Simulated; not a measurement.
All numbers below come from an electronic-structure code, DFT r2SCAN, scalar-relativistic, plane waves, PAW. All cells share a 500 eV cutoff and Γ-centred k meshes spaced at most 0.3 Å⁻¹ (0.19 for metals, 2π included).

Temperature and zero-point effects are left out. The comparison covers the computed candidates alone. The k mesh leaves about 4 meV/atom of noise in metals. Spin–orbit coupling is left out. No run is spin-polarised.

(1) Which is lower for Cu₃Pt, the BiF3 (D0_3) or the Cu3Au (L1_2) structure, and by how much?

Answers

(1) The Cu3Au (L1_2) structure, by 56 meV/atom. It takes 12.5 Å³/atom against 12.6.

Timing: 4 of the runs behind this (r2SCAN cell relaxation) took 16 s to 2.9 min of wall time each, on 1 to 4 threads of various AMD EPYC and Arm Neoverse processors (where recorded). Some shared hosts; development build.
